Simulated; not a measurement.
**Ni3Pt: equation of state with LDA**

Ni3Pt:

```
Pt Ni
1.0
     3.62457    0.00000    0.00000
     0.00000    3.62457    0.00000
     0.00000    0.00000    3.62457
Pt Ni
1 3
Direct
  0.00000 0.00000 0.00000
  0.50000 0.50000 0.00000
  0.00000 0.50000 0.50000
  0.50000 0.00000 0.50000
```

The cell comes from a database or a generator and needn't be the stable form of this composition.

```yaml
Program: an electronic-structure code
Task: equation of state
Functional: LDA
Potentials_or_basis: built-in PAW
Cutoff: 420 eV
Density_cutoff: 1680 eV
k_mesh: 7 × 7 × 7
Occupations: fermi-dirac, width 0.05 eV
Spin: collinear spin, ferromagnetic start
Starting_moments: "[0.0, 1.0, 1.0, 1.0] μB"
```

```yaml
Equilibrium_volume: 11.30 Å³/atom
Bulk_modulus: 265 GPa
Pressure_derivative_of_the_bulk_modulus: 5.0
```

Energy against volume, from the lowest point:
| volume (Å³/atom) | energy (meV/atom) |
| --- | --- |
| 11.190 | 0.00 |
| 11.428 | 0.15 |
| 11.666 | 8.05 |
| 11.904 | 22.80 |
| 12.143 | 43.57 |
| 12.381 | 69.64 |
| 12.619 | 100.35 |

All runs of the series together: 23 s on 2 threads of Intel(R) Xeon(R) 6975P-C (Granite Rapids), on a shared host.

The run has no spin-orbit coupling, so splittings on Pt are missing.
